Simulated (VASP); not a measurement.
Crystal: GaAs.

```
Ga As
1.0
     3.99359    0.00000    0.00000
    -1.99680    3.45855    0.00000
     0.00000    0.00000    6.58611
Ga As
2 2
Cartesian
  0.0000 2.3057 6.5860
  1.9968 1.1529 3.2929
  0.0000 2.3057 2.4633
  1.9968 1.1529 5.7564
```

Measurements of this composition are mostly on another form, of space group No. 216.

* Program: VASP 6.6.1
* Task: relaxation of cell and atoms
* Functional: LDA
* Potentials or basis: VASP PAW LDA potentials, release 64 (Ga_d, As)
* Cutoff: 520 eV
* k mesh: 9 × 9 × 6
* Occupations: gaussian, width 0.02 eV
* Spin: no spin polarisation

At the start: pressure -2.1 GPa; volume 22.74 Å³/atom.

**Question.** How do energy, volume and symmetry change on relaxing?

**Answer.** Over 9 steps the energy falls by 4.5 meV/atom and the volume is 22.07 Å³/atom (-3.0 %); space group P6_3mc (No. 186, to 0.05 Å).

The path:
| step | energy change (eV) | largest force (eV/Å) | pressure (GPa) | volume (Å³) |
| --- | --- | --- | --- | --- |
| 1 | 0.0000 | 0.0013 | -2.09 | 90.97 |
| 2 | -0.0145 | 0.0129 | 0.98 | 87.12 |
| 3 | -0.0181 | 0.0082 | 0.01 | 88.27 |
| 4 | -0.0181 | 0.0080 | -0.06 | 88.32 |
| 5 | -0.0181 | 0.0009 | -0.04 | 88.32 |
| 6 | -0.0181 | 0.0003 | -0.05 | 88.32 |
| 7 | -0.0181 | 0.0013 | 0.02 | 88.28 |
| 8 | -0.0181 | 0.0010 | -0.02 | 88.28 |
| 9 | -0.0181 | 0.0011 | 0.00 | 88.28 |

Final structure:
```xyz
4
Lattice="3.9541 0.0000 0.0000 -1.9770 3.4243 0.0000 0.0000 0.0000 6.5200" Properties=species:S:1:pos:R:3 pbc="T T T"
Ga    0.0000    2.2829    0.0003
Ga    1.9770    1.1414    3.2602
As    0.0000    2.2829    2.4382
As    1.9770    1.1414    5.6982
```

The LDA cell relaxation behind this (4 atoms in its input) took 7.5 min on one MPI rank of AMD EPYC 7R43 (Zen 3). Command: `mpirun -np 1 vasp_std > vasp.out`. The host was shared with other jobs, which can slow a run.
